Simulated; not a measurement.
CrSiTe3:

```
Te Cr Si
1.0
     3.41526    1.97180    7.25768
    -3.41526    1.97180    7.25768
     0.00000   -3.94360    7.25768
Te Cr Si
6 2 2
Direct
  0.43975 0.07765 0.72118
  0.07765 0.72118 0.43975
  0.72118 0.43975 0.07765
  0.27882 0.56025 0.92235
  0.92235 0.27882 0.56025
  0.56025 0.92235 0.27882
  0.66619 0.66619 0.66619
  0.33381 0.33381 0.33381
  0.05220 0.05220 0.05220
  0.94780 0.94780 0.94780
```

The cell is a database's computed one.

- Program: an electronic-structure code
- Task: relaxation of cell and atoms
- Functional: PBEsol
- Potentials or basis: built-in PAW
- Cutoff: 420 eV (not typed: the program's choice for these potentials)
- k mesh: 5 × 5 × 5
- Occupations: fermi-dirac, width 0.05 eV
- Spin: collinear spin, ferromagnetic start
- Starting moments: [0.0, 0.0, 0.0, 0.0, 0.0, 0.0, 3.0, 3.0, 0.0, 0.0] μB

At the start: volume 29.32 Å³/atom.

Question: Where does the relaxation end?

Answer: It ends after 7 steps and the volume is 26.84 Å³/atom (-8.5 %); space group R-3 (No. 148, to 0.05 Å); moment 6.00 μB per cell.

The path:
```
step  energy change (eV)  largest force (eV/Å)  volume (Å³)
   1              0.0000                0.3346       293.25
   2             -0.1364                0.0411       278.93
   3             -0.1551                0.0408       271.76
   4             -0.1591                0.0274       266.48
   5             -0.1591                0.1085       267.37
   6             -0.1596                0.0046       268.41
   7             -0.1559                0.0047       268.41
```

Final structure:
```cif
data_structure
_symmetry_space_group_name_H-M 'P 1'
_symmetry_Int_Tables_number 1
_cell_length_a 7.8517
_cell_length_b 7.8517
_cell_length_c 7.8517
_cell_angle_alpha 50.848
_cell_angle_beta 50.848
_cell_angle_gamma 50.848
_cell_volume 268.41
loop_
_atom_site_label
_atom_site_type_symbol
_atom_site_fract_x
_atom_site_fract_y
_atom_site_fract_z
_atom_site_occupancy
Te1 Te 0.44983 0.07988 0.71857 1
Te2 Te 0.07988 0.71857 0.44983 1
Te3 Te 0.71857 0.44983 0.07988 1
Te4 Te 0.28143 0.55017 0.92012 1
Te5 Te 0.92012 0.28143 0.55017 1
Te6 Te 0.55017 0.92012 0.28143 1
Cr1 Cr 0.66567 0.66567 0.66567 1
Cr2 Cr 0.33433 0.33433 0.33433 1
Si1 Si 0.05563 0.05563 0.05563 1
Si2 Si 0.94437 0.94437 0.94437 1
```

Caveat: the plane-wave basis is chosen anew once the cell has moved, so the energies of steps on either side of that aren't comparable; only a ferromagnetic start was run, and an antiferromagnetic order may lie lower in energy; the PAW data sets come from PBE, with cores solved anew for the run's functional, which leaves a small shift of forces and pressure.

The PBEsol cell relaxation behind this (10 atoms in its input) took 3.8 min of wall time on 4 threads of Arm Neoverse V2, with a peak memory of 1.5 GiB. The command was `dft run input.yaml --threads 4 --pin off --max-ram 11264MiB --backend cpu --events-out ev --progress --plain --runs-dir out`. The host was shared, and the program was a development build.
